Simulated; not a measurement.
# AlAs: trial inputs, part 2 of 2

Aim: change settings of a sound input for AlAs at random, sound and unsound, see how each run ends, and step back from each failure until it runs.

DFT PBE, scalar-relativistic, plane waves, PAW for the reference; the trials change it, as their inputs show. The steps go on from the part before.

These settings were drawn at random to show what each does; none of the numbers is a converged property of the crystal.

The input of step 2, to which the differences refer:

```yaml
crystal:
  lattice:
    - [0.0, 2.8379008005, 2.8379008005]
    - [2.8379008005, 0.0, 2.8379008005]
    - [2.8379008005, 2.8379008005, 0.0]
  atoms:
    - { symbol: Al, position: [0.0, 0.0, 0.0] }
    - { symbol: As, position: [0.75, 0.75, 0.75] }
basis:
  ecutwfc: 420
kpoints:
  mp_grid: { grid: [4, 4, 4] }
hamiltonian:
  xc: pbe
scf:
  occupations: { method: gaussian, width: 0.1 }
output:
  forces: true
  stress: true
  eigenvalues: true
```

## 6. Trial 4

Changes to input.yaml since step 2:

```diff
@@ -8,4 +8,3 @@
     - { symbol: As, position: [0.75, 0.75, 0.75] }
-basis:
-  ecutwfc: 420
+basis: {}
 kpoints:
@@ -14,4 +13,8 @@
   xc: pbe
+  pseudopotentials: { kind: nc }
 scf:
   occupations: { method: gaussian, width: 0.1 }
+  mixing: { algorithm: msr1, beta: 0.54, ndim: 2 }
+  initial_density: { chi_scale: 0, normalization: atom }
+  max_iter: 57
 output:
```

Started as:

```console
> dft run input.yaml --threads 1 --pin off --max-ram 1331MiB --backend cpu --events-out ev --progress --plain --runs-dir out
```

The program printed:

```text
[... 29 lines left out ...]
SCF 1 converged in 7 iterations: F = -3054.366590 eV  dr2 = 3.24e-8
SCF converged after 7 iterations
Free energy (F): -3054.366590 eV
Harris-Foulkes:  -3054.366590 eV  (|F-HF|=4.60e-8)
Internal energy: -3054.366590 eV  (E = F + TS)
E sigma→0 (E₀):  -3054.366590 eV
Fermi energy:    7.165636 eV
--- Per-component energies (eV) ---
  E_band       = -265.084400
  E_kinetic    = 2095.783597
  E_local      = -2819.558230  (includes V_loc(G=0)·N_el)
  E_nonlocal   = -1119.940759
  E_hartree    = 1022.786521
  E_xc         = -780.950874
  E_vxc        = -466.944523  (∫ρ·V_xc dr)
  E_ewald      = -1452.486845
  E_smearing   = -0.000000  (= −TS)
  E_closure    = 0.000000  (closes the sum)
  Σ components = -3054.366590   (vs F -3054.366590, Δ=0.00e0)
--- Forces (eV/Å), atoms counted from 1 ---
  atom   1  Al    -0.00000000     0.00000000     0.00000000
  atom   2  As     0.00000000    -0.00000000     0.00000000
  max |Σ_I F_I| component: 1.11e-16 eV/Å
--- Stress (GPa, compression-positive) ---
        2.269136       0.000000      -0.000000
       -0.000000       2.269136       0.000000
       -0.000000       0.000000       2.269136
  P = ⅓ Tr σ = 2.2691 GPa (22.691 kbar)
--- Band table (eV; the first three rows and the last of 8) ---
  k-point 0: bands = ["-27.9629", "-27.9629", "-27.9629", "-27.9524", "-27.9524", "-5.3750", "6.4497", "6.4497", "6.4497", "8.4242", "10.7070", "10.7070", "10.7070"]
  k-point 1: bands = ["-27.9628", "-27.9625", "-27.9625", "-27.9523", "-27.9523", "-4.8028", "3.0704", "5.9723", "5.9723", "9.0143", "11.3312", "11.3312", "12.8470"]
  k-point 2: bands = ["-27.9627", "-27.9621", "-27.9621", "-27.9522", "-27.9522", "-3.9693", "0.9026", "5.6276", "5.6276", "8.5443", "11.1094", "11.1094", "14.1771"]
  k-point 7: bands = ["-27.9627", "-27.9622", "-27.9611", "-27.9526", "-27.9519", "-3.3935", "1.3678", "3.2975", "3.6444", "10.7658", "12.0398", "12.1065", "12.4944"]
```

It took 4.9 s on 1 thread of an x86-64 CPU, shared host; peak memory 0.29 GiB.

The run converges in 7 SCF iterations on 8 irreducible k-points: pressure 2.27 GPa, gap between the k-points 1.43 eV.

## 7. Trial 5

Changes to input.yaml since step 2:

```diff
@@ -13,5 +13,5 @@
 hamiltonian:
-  xc: pbe
+  xc: pbesol
 scf:
-  occupations: { method: gaussian, width: 0.1 }
+  occupations: { method: tetrahedron_uncorrected }
 output:
```

Started as:

```console
> dft run input.yaml --threads 1 --pin off --max-ram 1331MiB --backend cpu --events-out ev --progress --plain --runs-dir out
```

The program printed:

```text
Warning: RAYON_NUM_THREADS=1 ignored (pool sized by the plan → 1); use --threads N
band count auto-derived: 14 (N_el = 18.0; filled up to band 9; 13 by the electrons, moments and atoms)
Engine: dft, x86_64-unknown-linux-gnu
Pseudopotentials: kind: paw
Pseudopotential: Al, paw, valence charge 3, recommended cutoff 420 eV (normal), Al.paw
Pseudopotential: As, paw, valence charge 15, recommended cutoff 420 eV (normal), As.paw
Functional definition: PBEsol
  exchange = pbesol_x
  correlation = pbesol_c
Crystal: 2 atoms, lattice volume = 45.711 Å³
Basis set: ecut = 420 eV, 893 PW (Γ), exchange–correlation on 54×54×54 points (8 copies of the dense FFT grid, shifted against one another)
Bands: 14, of which v1, the nominal top of the filled ones, is band 9 counted from 1 (8 counted from 0)
Symmetry: 24 space group operations
Space group: F-43m (ITA 216), of the structure as read, at distance tolerance 3.6e-5 Å
k-points: 8 of 64 (time reversal used)
Non-local potential: Al, projectors of the file, l = 0: 2, l = 1: 2, l = 2: 1
Non-local potential: As, projectors of the file, l = 0: 2, l = 1: 2, l = 2: 3, l = 3: 1
PAW form: soft (Blöchl's): semilocal exchange-correlation on the pseudo side does not see the compensation charge
PAW frozen core: Al, regenerated for the run's functional, and the local potential with it (the file was generated under x = pbe(κ = 0.804, μ = 0.2195149727645171), c = pbe(β = 0.06672455060314922))
PAW frozen core: As, regenerated for the run's functional, and the local potential with it (the file was generated under x = pbe(κ = 0.804, μ = 0.2195149727645171), c = pbe(β = 0.06672455060314922))
PAW one-centre angular grid: Al, 110 points (default); XC on 64 Gauss nodes
PAW one-centre angular grid: As, 590 points (default); XC on 64 Gauss nodes
Initial density: superposition of atomic densities (neutral atoms: chi_scale 0, normalization atom), corrected by the library's trained network
Initial wavefunctions: pseudopotential atomic-orbital guess
Functional: x = pbesol(κ = 0.804, μ = 0.12345679012345678), c = pbesol(β = 0.046)
SCF iter   1: F=—  HF=-5338.322846 eV  |F-HF|=—  |Δ(HF+E_count)|=         —  Δρ=1.35e-3  dr2=1.15e-3  ethr=1.77e-3  ⟨swp⟩=5.9  Hψ=696  notcnv=0
preconditioner: auto → none  [insulator: Δε(μ)=1.305 eV  Ē_g=10.579 eV  n_scr=14 (ndim 8)  ℏωp=15.5 eV  f_vac=0.006  ε∞_Penn≈3.2]
SCF iter   2: F=—  HF=-5338.322252 eV  |F-HF|=—  |Δ(HF+E_count)|=   5.94e-4  Δρ=5.91e-4  dr2=1.51e-4  ethr=6.40e-6  ⟨swp⟩=3.0  Hψ=282  notcnv=0  defer=8
SCF iter   3: F=—  HF=-5338.322265 eV  |F-HF|=—  |Δ(HF+E_count)|=   1.33e-5  Δρ=1.34e-4  dr2=5.28e-6  ethr=8.40e-7  ⟨swp⟩=2.0  Hψ=208  notcnv=0  defer=8
SCF iter   4: F=—  HF=-5338.322236 eV  |F-HF|=—  |Δ(HF+E_count)|=   2.93e-5  Δρ=5.78e-5  dr2=2.74e-6  ethr=2.94e-8  ⟨swp⟩=2.5  Hψ=215  notcnv=0  defer=8
SCF iter   5: F=—  HF=-5338.322233 eV  |F-HF|=—  |Δ(HF+E_count)|=   2.32e-6  Δρ=1.24e-5  dr2=6.36e-8  ethr=1.52e-8  ⟨swp⟩=2.2  Hψ=211  notcnv=0  defer=8
SCF iter   6: F=-5338.322233 eV  HF=-5338.322233 eV  |F-HF|=6.96e-9  |Δ(HF+E_count)|=   1.25e-7  Δρ=2.72e-6  dr2=4.53e-9  ethr=3.53e-10  ⟨swp⟩=5.1  Hψ=451  notcnv=0
SCF 1 converged in 6 iterations: F = -5338.322233 eV  dr2 = 4.53e-9
SCF converged after 6 iterations
Free energy (F): -5338.322233 eV
Harris-Foulkes:  -5338.322233 eV  (|F-HF|=6.96e-9)
Internal energy: -5338.322233 eV  (E = F + TS)
E sigma→0 (E₀):  -5338.322233 eV
Fermi energy:    6.228024 eV
--- Per-component energies (eV) ---
  E_band       = -268.625630
  E_kinetic    = 126.948475
  E_local      = -2123.515620  (includes V_loc(G=0)·N_el)
  E_nonlocal   = -657.682321
  E_hartree    = 1133.768673
  E_xc         = -117.970990
  E_vxc        = -108.337581  (∫ρ·V_xc dr)
  E_paw        = -2248.369178  (= ΣΔE_a)
  E_vpaw       = 226.420551  (= ΣTr[D̂ρ^β])
  E_aug_tail   = 0.000005  (compensation charges beyond the density's cutoff)
  E_ewald      = -1452.486845
  E_core_change = 0.985568  (= ΣΔE_core)
  E_smearing   = -0.000000  (= −TS)
  E_closure    = 0.000000  (closes the sum)
  Σ components = -5338.322233   (vs F -5338.322233, Δ=0.00e0)
--- Forces (eV/Å), atoms counted from 1 ---
  atom   1  Al    -0.00000000    -0.00000000     0.00000000
  atom   2  As     0.00000000    -0.00000000     0.00000000
  max |Σ_I F_I| component: 2.06e-16 eV/Å
--- Stress (GPa, compression-positive) ---
        0.242625       0.000000      -0.000000
       -0.000000       0.242625       0.000000
       -0.000000       0.000000       0.242625
  P = ⅓ Tr σ = 0.2426 GPa (2.426 kbar)
--- Band table (eV; the first three rows and the last of 8) ---
  k-point 0: bands = ["-28.1281", "-28.1281", "-28.1281", "-28.1176", "-28.1176", "-5.6168", "6.2280", "6.2280", "6.2280", "8.1171", "10.4575", "10.4575", "10.4575", "14.8863"]
  k-point 1: bands = ["-28.1280", "-28.1277", "-28.1277", "-28.1175", "-28.1175", "-5.0429", "2.8253", "5.7503", "5.7503", "8.7303", "11.0738", "11.0738", "12.5459", "14.4557"]
  k-point 2: bands = ["-28.1278", "-28.1273", "-28.1273", "-28.1174", "-28.1174", "-4.2058", "0.6526", "5.4063", "5.4063", "8.2575", "10.8342", "10.8342", "13.7752", "17.2189"]
  k-point 7: bands = ["-28.1278", "-28.1274", "-28.1263", "-28.1178", "-28.1170", "-3.6300", "1.1491", "3.0387", "3.3893", "10.4420", "11.7935", "11.8212", "12.1802", "16.6864"]
```

Wall time 2.6 s (1 thread of an x86-64 CPU, shared host); peak memory 0.29 GiB.

The run converges in 6 SCF iterations on 8 irreducible k-points: pressure 0.24 GPa, gap between the k-points 1.31 eV.

## 8. Trial 6

Changes to input.yaml since step 2:

```diff
@@ -9,3 +9,3 @@
 basis:
-  ecutwfc: 420
+  ecutwfc: -300
 kpoints:
@@ -14,4 +14,7 @@
   xc: pbe
+  pseudopotentials: { kind: nc }
 scf:
   occupations: { method: gaussian, width: 0.1 }
+  mixing: { preconditioner: thomas_fermi }
+  max_iter: 56
 output:
```

Started as:

```console
> dft run input.yaml --threads 1 --pin off --max-ram 1331MiB --backend cpu --events-out ev --progress --plain --runs-dir out
```

The program printed:

```text
Error: YAML parse error: error: line 18 column 29: unknown variant `thomas_fermi`, expected one of auto, none, kerker, kerker_dos, resta, local_kerker, ldos
  --> <input>:18:29
   |
16 | scf:
17 |   occupations: { method: gaussian, width: 0.1 }
18 |   mixing: { preconditioner: thomas_fermi }
   |                             ^ unknown variant `thomas_fermi`, expected one of auto, none, kerker, kerker_dos, resta, local_kerker, ldos
19 |   max_iter: 56
20 | output:
   |
```

Run time: 0.05 s. Hardware: 1 thread, shared host; peak memory 0.04 GiB.

The program refuses the input.

## 9. Trial 6, with the mixing set back

Changes to input.yaml since step 8:

```diff
@@ -17,3 +17,2 @@
   occupations: { method: gaussian, width: 0.1 }
-  mixing: { preconditioner: thomas_fermi }
   max_iter: 56
```

Started as:

```console
> dft run input.yaml --threads 1 --pin off --max-ram 1331MiB --backend cpu --events-out ev --progress --plain --runs-dir out
```

The program printed:

```text
Error: invalid value for `basis.ecutwfc`: must be finite and > 0; got -300 eV
```

Run time: 0.05 s. Hardware: 1 thread, shared host; peak memory 0.05 GiB.

The program refuses the input.

## 10. Trial 6, with the wavefunction cutoff set back

Changes to input.yaml since step 9:

```diff
@@ -8,4 +8,3 @@
     - { symbol: As, position: [0.75, 0.75, 0.75] }
-basis:
-  ecutwfc: -300
+basis: {}
 kpoints:
```

Started as:

```console
> dft run input.yaml --threads 1 --pin off --max-ram 1331MiB --backend cpu --events-out ev --progress --plain --runs-dir out
```

The program printed:

```text
Warning: RAYON_NUM_THREADS=1 ignored (pool sized by the plan → 1); use --threads N
Engine: dft, x86_64-unknown-linux-gnu
Pseudopotentials: kind: nc
Pseudopotential: Al, nc, valence charge 3, recommended cutoff 544.227725 eV (normal), Al.nc.paw
Pseudopotential: As, nc, valence charge 15, recommended cutoff 1142.878222 eV (normal), As.nc.paw
Functional definition: PBE
  parameter kappa = 0.804
  parameter beta = 0.06672455060314922
  exchange = pbe_x(kappa = kappa, mu = beta*pi^2/3)
  correlation = pbe_c(beta = beta)
Crystal: 2 atoms, lattice volume = 45.711 Å³
Basis set: ecut = 1142.878222 eV, 4015 PW (Γ), exchange–correlation on 90×90×90 points (8 copies of the dense FFT grid, shifted against one another)
Bands: 13, of which v1, the nominal top of the filled ones, is band 9 counted from 1 (8 counted from 0)
Symmetry: 24 space group operations
Space group: F-43m (ITA 216), of the structure as read, at distance tolerance 3.6e-5 Å
k-points: 8 of 64 (time reversal used)
Non-local potential: Al, projectors of the file, l = 0: 2, l = 1: 2, l = 2: 2
Non-local potential: As, projectors of the file, l = 0: 2, l = 1: 2, l = 2: 2
Initial density: superposition of atomic densities (chi_scale 0.1, normalization cell, long waves kept (reshape's long-wave potential 0.00 eV rms))
Initial wavefunctions: pseudopotential atomic-orbital guess
Functional: x = pbe(κ = 0.804, μ = 0.2195149727645171), c = pbe(β = 0.06672455060314922)
SCF iter   1: F=—  HF=-3054.510735 eV  |F-HF|=—  |Δ(HF+E_count)|=         —  Δρ=3.78e-2  dr2=7.08e-1  ethr=3.10e-3  ⟨swp⟩=6.2  Hψ=693  notcnv=0
preconditioner: auto → none  [insulator: Δε(μ)=1.801 eV  Ē_g=9.977 eV  σ=0.100 eV  W_gap=1.00  n_scr=14 (ndim 8)  ℏωp=15.5 eV  f_vac=0.000  D(μ)=0.00/eV (n_scr^D=0)  ε∞_Penn≈3.4]
SCF iter   2: F=—  HF=-3054.374440 eV  |F-HF|=—  |Δ(HF+E_count)|=   1.36e-1  Δρ=1.71e-2  dr2=1.04e-1  ethr=3.10e-3  ⟨swp⟩=2.1  Hψ=203  notcnv=0
SCF iter   3: F=—  HF=-3054.367566 eV  |F-HF|=—  |Δ(HF+E_count)|=   6.87e-3  Δρ=4.32e-3  dr2=7.90e-3  ethr=5.75e-4  ⟨swp⟩=3.0  Hψ=198  notcnv=0
SCF iter   4: F=—  HF=-3054.366626 eV  |F-HF|=—  |Δ(HF+E_count)|=   9.41e-4  Δρ=9.25e-4  dr2=1.23e-4  ethr=4.39e-5  ⟨swp⟩=2.0  Hψ=131  notcnv=0
SCF iter   5: F=—  HF=-3054.366680 eV  |F-HF|=—  |Δ(HF+E_count)|=   5.43e-5  Δρ=7.14e-5  dr2=1.43e-6  ethr=6.81e-7  ⟨swp⟩=3.0  Hψ=183  notcnv=0
SCF iter   6: F=—  HF=-3054.366590 eV  |F-HF|=—  |Δ(HF+E_count)|=   8.97e-5  Δρ=1.13e-5  dr2=2.81e-8  ethr=5.56e-10  ⟨swp⟩=8.5  Hψ=638  notcnv=0
SCF iter   7: F=-3054.366590 eV  HF=-3054.366590 eV  |F-HF|=1.41e-11  |Δ(HF+E_count)|=   4.67e-8  Δρ=7.15e-7  dr2=6.62e-11  ethr=1.56e-10  ⟨swp⟩=2.5  Hψ=351  notcnv=0
SCF 1 converged in 7 iterations: F = -3054.366590 eV  dr2 = 6.62e-11
SCF converged after 7 iterations
Free energy (F): -3054.366590 eV
Harris-Foulkes:  -3054.366590 eV  (|F-HF|=1.41e-11)
Internal energy: -3054.366590 eV  (E = F + TS)
E sigma→0 (E₀):  -3054.366590 eV
Fermi energy:    7.165615 eV
--- Per-component energies (eV) ---
  E_band       = -265.086031
  E_kinetic    = 2095.783812
  E_local      = -2819.559202  (includes V_loc(G=0)·N_el)
  E_nonlocal   = -1119.940620
  E_hartree    = 1022.787216
  E_xc         = -780.950950
  E_vxc        = -466.944618  (∫ρ·V_xc dr)
  E_ewald      = -1452.486845
  E_smearing   = -0.000000  (= −TS)
  E_closure    = 0.000000  (closes the sum)
  Σ components = -3054.366590   (vs F -3054.366590, Δ=0.00e0)
--- Forces (eV/Å), atoms counted from 1 ---
  atom   1  Al    -0.00000000     0.00000000     0.00000000
  atom   2  As     0.00000000    -0.00000000     0.00000000
  max |Σ_I F_I| component: 4.63e-17 eV/Å
--- Stress (GPa, compression-positive) ---
        2.269138       0.000000      -0.000000
        0.000000       2.269138       0.000000
       -0.000000       0.000000       2.269138
  P = ⅓ Tr σ = 2.2691 GPa (22.691 kbar)
--- Band table (eV; the first three rows and the last of 8) ---
  k-point 0: bands = ["-27.9630", "-27.9630", "-27.9630", "-27.9525", "-27.9525", "-5.3751", "6.4496", "6.4496", "6.4496", "8.4241", "10.7069", "10.7069", "10.7069"]
  k-point 1: bands = ["-27.9629", "-27.9626", "-27.9626", "-27.9524", "-27.9524", "-4.8029", "3.0703", "5.9722", "5.9722", "9.0142", "11.3311", "11.3311", "12.8469"]
  k-point 2: bands = ["-27.9628", "-27.9622", "-27.9622", "-27.9523", "-27.9523", "-3.9694", "0.9025", "5.6275", "5.6275", "8.5442", "11.1093", "11.1093", "14.1772"]
  k-point 7: bands = ["-27.9628", "-27.9623", "-27.9612", "-27.9527", "-27.9520", "-3.3936", "1.3677", "3.2974", "3.6444", "10.7658", "12.0397", "12.1064", "12.4943"]
```

Wall time 4.5 s (1 thread of an x86-64 CPU, shared host); peak memory 0.29 GiB.

The run converges in 7 SCF iterations on 8 irreducible k-points: pressure 2.27 GPa, gap between the k-points 1.43 eV.

## 11. Trial 7

input.yaml reads:

```yaml
crystal:
  lattice:
    - [0.0, 2.5886766269, 2.5886766269]
    - [2.5886766269, 0.0, 2.5886766269]
    - [2.5886766269, 2.5886766269, 0.0]
  atoms:
    - { symbol: Al, position: [0.0, 0.0, 0.0] }
    - { symbol: As, position: [0.75, 0.75, 0.75] }
basis:
  ecutwfc: 420
kpoints:
  mp_grid: { grid: [2, 2, 2] }
hamiltonian:
  xc: pbe
scf:
  occupations: { method: fermi_dirac, width: "300 K" }
output:
  forces: true
  stress: true
  eigenvalues: true
dielectric:
  field_mesh: kpoints
```

Started as:

```console
> dft run input.yaml --threads 1 --pin off --max-ram 1331MiB --backend cpu --events-out ev --progress --plain --runs-dir out
```

The program printed:

```text
Error: dielectric: with output.stress: true / relax.cell: / md.ensemble: npt_langevin / elastic: — a dielectric run assembles no stress — the request is not carried onto its reference SCF, so the run would end without the tensor the deck asked for; drop the stress request and compute the stress in a separate scf run of the same crystal
```

Wall time 0.06 s (1 thread, shared host); peak memory 0.04 GiB.

The program refuses the input.

## 12. Trial 7, with the task set back

Changes to input.yaml since step 11:

```diff
@@ -20,3 +20 @@
   eigenvalues: true
-dielectric:
-  field_mesh: kpoints
```

Started as:

```console
> dft run input.yaml --threads 1 --pin off --max-ram 1331MiB --backend cpu --events-out ev --progress --plain --runs-dir out
```

The program printed:

```text
[... 31 lines left out ...]
SCF 1 converged in 6 iterations: F = -5391.015202 eV  dr2 = 1.61e-8
SCF converged after 6 iterations
Free energy (F): -5391.015202 eV
Harris-Foulkes:  -5391.015202 eV  (|F-HF|=4.41e-8)
Internal energy: -5391.015201 eV  (E = F + TS)
E sigma→0 (E₀):  -5391.015201 eV
Entropy (-TS):   -0.000001 eV (-0.001 meV/atom)
Fermi energy:    10.384601 eV
--- Per-component energies (eV) ---
  E_band       = -200.462012
  E_kinetic    = 141.903575
  E_local      = -1911.683379  (includes V_loc(G=0)·N_el)
  E_nonlocal   = -659.295278
  E_hartree    = 1058.163117
  E_xc         = -123.882467
  E_vxc        = -114.730547  (∫ρ·V_xc dr)
  E_paw        = -2303.896133  (= ΣΔE_a)
  E_vpaw       = 227.018965  (= ΣTr[D̂ρ^β])
  E_aug_tail   = 0.000006  (compensation charges beyond the density's cutoff)
  E_ewald      = -1592.324641
  E_smearing   = -0.000001  (= −TS)
  E_closure    = 0.000000  (closes the sum)
  Σ components = -5391.015202   (vs F -5391.015202, Δ=0.00e0)
--- Forces (eV/Å), atoms counted from 1 ---
  atom   1  Al    -0.00000000     0.00000000    -0.00000000
  atom   2  As    -0.00000000     0.00000000     0.00000000
  max |Σ_I F_I| component: 1.86e-16 eV/Å
--- Stress (GPa, compression-positive) ---
       48.453197      -0.000000      -0.000000
        0.000000      48.453197       0.000000
       -0.000000       0.000000      48.453197
  P = ⅓ Tr σ = 48.4532 GPa (484.532 kbar)
--- Band table (eV) ---
  k-point 0: bands = ["-23.9694", "-23.9694", "-23.9694", "-23.9459", "-23.9459", "-3.5907", "10.0522", "10.0522", "10.0522", "14.3675", "14.6281", "14.6281", "14.6281"]
  k-point 1: bands = ["-23.9687", "-23.9665", "-23.9665", "-23.9452", "-23.9452", "-1.4030", "2.9728", "9.0088", "9.0088", "13.1676", "14.6521", "14.6521", "18.0725"]
  k-point 2: bands = ["-23.9725", "-23.9631", "-23.9631", "-23.9483", "-23.9428", "-0.5277", "3.4258", "7.1467", "7.1467", "10.7170", "12.1171", "22.2718", "22.2718"]
```

Run time: 1.7 s. Hardware: 1 thread of an x86-64 CPU, shared host; peak memory 0.28 GiB.

The run converges in 6 SCF iterations on 3 irreducible k-points: energy 1.74 eV per atom above the reference, pressure 48.45 GPa, gap between the k-points 0.66 eV.

## 13. The trials side by side

What follows sums up all 2 parts.

```
trial                                                                                                                               keys drawn  first outcome                             set back  last run, energy against the reference (per atom)  its CPU time
    1                                                                                                                           the functional      converged                                 none                                                n/a         4.1 s
    2  the structure, the charge, the wavefunction cutoff, the SCF limits, the k-points, the occupations, the solver, the task, the functional      converged                                 none                                                n/a          20 s
    3                                                     the band count, the charge, the wavefunction cutoff, the k-points, the spin settings      converged                                 none                                                n/a         1.4 s
    4                                                                                                               the mixing, the potentials      converged                                 none                                                n/a         3.6 s
    5                                                                                                          the occupations, the functional      converged                                 none                                                n/a         1.8 s
    6                                                                                      the wavefunction cutoff, the mixing, the potentials        refused  the mixing, the wavefunction cutoff                                                n/a         3.7 s
    7                                                                                   the structure, the k-points, the occupations, the task        refused                             the task                                            1.74 eV         1.1 s
```

Of the 7 drawn inputs in this table 5 converged at once. Energies (at zero smearing) are compared only where functional, U, dispersion, potentials, charge, fields and number of atoms are the reference's. Settings here are deliberately varied, not converged.
